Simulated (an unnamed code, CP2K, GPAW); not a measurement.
## As: 3 runs at one level of theory

```
As
1.0
     4.13100    0.00000    0.00000
     2.41839    3.34911    0.00000
     2.41839    1.23667    3.11243
As
2
Cartesian
  2.0267 1.0364 0.7034
  6.9411 3.5494 2.4090
```

Alike in all runs: task single point; functional PBEsol; k mesh 9 × 9 × 9; occupations gaussian, width 0.02 eV; no spin polarisation; no spin-orbit coupling. Pressure is positive in compression and, in plane waves, holds the error of the finite cutoff.

```tsv
program and potentials	plane-wave cutoff (eV)	notes	pressure (GPa)	largest force (eV/Å)
GPAW, PAW data sets generated for this functional	600	-	0.52	0.428
CP2K, POTENTIAL_UZH As GTH-PBE-q5; TZVP-MOLOPT-PBE-GTH basis	-	atomic basis; potentials made for PBE	2.69	0.642
unnamed code, all-electron LAPW, scalar-relativistic	-	-	0.31	0.370
```

Force on atom 1 (As), eV/Å:

```csv
program and potentials,x,y,z
"GPAW, PAW data sets generated for this functional",0.364,0.186,0.126
"CP2K, POTENTIAL_UZH As GTH-PBE-q5; TZVP-MOLOPT-PBE-GTH basis",0.546,0.279,0.189
"unnamed code, all-electron LAPW, scalar-relativistic",0.315,0.161,0.109
```

The pressure spans 0.31 (unnamed code, all-electron LAPW, scalar-relativistic) to 2.69 GPa (CP2K, POTENTIAL_UZH As GTH-PBE-q5; TZVP-MOLOPT-PBE-GTH basis), with all-electron results at 0.31. Rows in atomic bases carry the error of their basis and grid, which can be large.

The functional is the same throughout but for its coding, so the spread measures potentials, basis and numerics; runs on potential files found faulty are left out.

In all three runs the force on the first As atom points along the trigonal axis, towards the position where the short bonds within a bilayer and the longer contacts between bilayers would become equal. At this fixed cell, PBEsol therefore favours a weaker Peierls distortion than the input geometry has. In group 15 the half-filled p shell drives this distortion: three short covalent bonds form at the expense of three longer contacts, lowering the density of states near the Fermi level. The geometry is close to that known for grey arsenic, so the force suggests that the functional somewhat overbinds the bilayers relative to the bonds within them.

The direction is robust, but the size is less so: 0.370 eV/Å in the all-electron run, 0.428 in GPAW and 0.642 in CP2K. CP2K also gives the largest pressure, though its potential and basis contributions cannot be separated here. The positive pressures favour expansion at fixed internal coordinates, but do not establish that the cell would still expand once the atoms relax.

Wall times with 2 atoms in the input: PBEsol single point in the unnamed code, 34 s on one thread of Intel Xeon at 2.7 GHz. The hosts were shared, and the unnamed code was a development build.
